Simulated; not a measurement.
# BaSi2: straining the crystal, equal strain of all cell vectors

The task here is to estimate one member of a computed series from the others.

Computed with an electronic-structure code (DFT PBE, scalar-relativistic, plane waves, PAW, unless a step's input says otherwise).

2 further runs of the same task are left out: 2 set aside as unsound or not needed.

## The structure to begin with

Symmetry: P-3m1, No. 164, trigonal system. The conventional cell has a = 4.070 Å, b = 4.070 Å, c = 5.337 Å, α = 90.00°, β = 90.00°, γ = 120.00°. Around Ba (site symmetry -3m) lie 6 Si at 3.31 Å. Si (site symmetry 3m) has 3 Si at 2.45 Å and 3 Ba at 3.31 Å as nearest neighbours.

As a file:

```cif
data_structure
_symmetry_space_group_name_H-M 'P-3m1'
_symmetry_Int_Tables_number 164
_cell_length_a 4.0704
_cell_length_b 4.0704
_cell_length_c 5.3366
_cell_angle_alpha 90.000
_cell_angle_beta 90.000
_cell_angle_gamma 120.000
_cell_volume 76.57
loop_
_atom_site_label
_atom_site_type_symbol
_atom_site_symmetry_multiplicity
_atom_site_Wyckoff_symbol
_atom_site_fract_x
_atom_site_fract_y
_atom_site_fract_z
_atom_site_occupancy
Ba1 Ba 1 a 0.00000 0.00000 0.00000 1
Si1 Si 2 d 0.33333 0.66667 0.43632 1
```

It is the result of an earlier relaxation at this level (volume 25.52 Å³/atom; gap on the mesh: none (metal)).

The unstrained cell comes from an earlier run at this level (3 atoms, E(σ→0) -7222.2682 eV, gap none (metal)).

Set-up of the first run:

input.yaml reads:

```yaml
crystal:
  lattice:
    - [4.0093878299, 0.0, 0.0]
    - [-2.0046939149, 3.4722317143, 0.0]
    - [0.0, 0.0, 5.256534249]
  atoms:
    - { symbol: Ba, position: [0.0, 0.0, 0.0] }
    - { symbol: Si, position: [0.3333333333, 0.6666666667, 0.4363192444] }
    - { symbol: Si, position: [0.6666666667, 0.3333333333, 0.5636807556] }
basis:
  ecutwfc: 420
kpoints:
  mp_grid: { grid: [12, 12, 8] }
hamiltonian:
  xc: pbe
scf:
  occupations: { method: gaussian, width: 0.1 }
output:
  forces: true
  stress: true
  eigenvalues: true
relax:
  adjacent_minimum: "off"
  f_tol: 0.008
  max_steps: 40
```

Run with:

```bash
> dft run input.yaml --threads 1 --pin off --max-ram 1331MiB --backend cpu --events-out ev --progress --plain --runs-dir out
```

Steps of the session up to this table: The cell strained by -1.5 %; Strain +1.5 %; Strain -3.0 %; Strain +3.0 %; At -4.5 %; Strain +4.5 %.

One table of the session follows, with a row left open; its other results are not shown here.

It belongs to the step «Energy and stress against strain (a metal throughout)». Lengths are those of the vectors of the cell that was run; stresses in GPa:

```
strain (%)  ΔE (meV/atom)  a (Å)  b (Å)  c (Å)
      -4.5           90.0  3.887  3.887  5.096
      -3.0              ?      ?      ?      ?
      -1.5            9.0  4.009  4.009  5.257
      +0.0            0.0  4.070  4.070  5.337
      +1.5            7.9  4.132  4.132  5.417
      +3.0           29.7  4.193  4.193  5.497
      +4.5           63.4  4.254  4.254  5.577
```

Estimate the missing values for strain (%) = -3.0.

Worked estimate for «ΔE (meV/atom)». A straight line through the neighbours (-4.5, 90.0) and (-1.5, 9.0) gives 90.0 + (9.0 − 90.0) × (-3.0 + 4.5) / (-1.5 + 4.5) = 49.5; a parabola fitted to 3 rows on both sides gives 39.0.

The run gave: ΔE (meV/atom): 37.9; a (Å): 3.948; b (Å): 3.948; c (Å): 5.176. In «ΔE (meV/atom)» the line misses by +11.6 and the parabola by +1.1.

ΔE is over the unstrained cell. Stress in GPa, positive in compression, on the Cartesian axes of the input. 

Limits of these values: Warnings in the runs' records: stress scf threshold loose.

Wall time of the runs with 3 atoms in the input: PBE single point, 8.6 s on one thread (processor not recorded); PBE relaxation (6 runs), 17 to 24 s each on one thread (processor not recorded); PBE cell relaxation, 48 s on one thread of Arm Neoverse V2. Each time covers all that its run computed. Some hosts were shared with other jobs. The program was a development build.
